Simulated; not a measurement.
# Deforming TaRu

```xyz
2
Lattice="3.1870 0.0000 0.0000 0.0000 3.1870 0.0000 0.0000 0.0000 3.1870" Properties=species:S:1:pos:R:3 pbc="T T T"
Ta    1.5935    1.5935    1.5935
Ru    0.0000    0.0000    0.0000
```

Atoms are numbered in the order listed.

The cell comes from COD entry 1537690, which wasn't checked; take it as a given geometry.

Spin polarisation is left out, and whether a magnetic state lies lower isn't shown here.

Spin–orbit coupling is left out, though it moves levels of the heavy atoms by tenths of an eV or more.

Theory: DFT, PBE, all-electron LAPW, scalar-relativistic.

Settings: a Γ-centred 13×13×13 k mesh, Fermi–Dirac smearing of 0.03 eV, basis error target 0.25 meV/atom, no spin polarisation.

The unchanged cell is at -3.10 GPa, so energy changes include a term −P ΔV where the volume moves.

In a metal, stresses and small energies carry noise from the k mesh.

x, y and z are the Cartesian axes of the cell as listed; fractional coordinates follow a strain, and an engineering shear is twice the off-diagonal strain component.

With xy engineering shear strain of -1.5 %: energy change under 1 meV/atom; stress change (xx, yy, zz, yz, xz, xy) 0.04, 0.04, 0.06, 0.00, 0.00, 1.21 GPa, compression positive.

With x and y strained by +4 %, z held: energy change +86 meV/atom; stress change (xx, yy, zz, yz, xz, xy) -14.47, -14.47, -17.52, 0.00, 0.00, 0.00 GPa, compression positive.

Problem. With this change (atom 2 (Ru) moved by (0.0000, 0.0000, 0.2000) Å), what becomes of the energy and stress and forces?

Solution. Energy change +42 meV/atom; stress change (xx, yy, zz, yz, xz, xy) 4.00, 4.00, 0.25, 0.00, 0.00, 0.00 GPa, compression positive; change of the force on Ru2 (0.000, 0.000, -0.912) eV/Å.

Problem. What force constant does this one finite step give for Ru2 along its displacement (all its periodic images move with it)?

Solution. k = −ΔF·u/|u|² = 4.56 eV/Å², so the force pulls the atom back.

Time and hardware: 4 timed runs behind this (inputs of 2 atoms) took 45 s to 5.1 min of wall time each, on one thread of Arm Neoverse V1 (where recorded). Launch command of the longest: `dft run input.yaml --threads 1 --pin off --max-ram 2048MiB --backend cpu --events-out ev --progress --plain --runs-dir out`. Some hosts were shared with other jobs. The program was a development build.
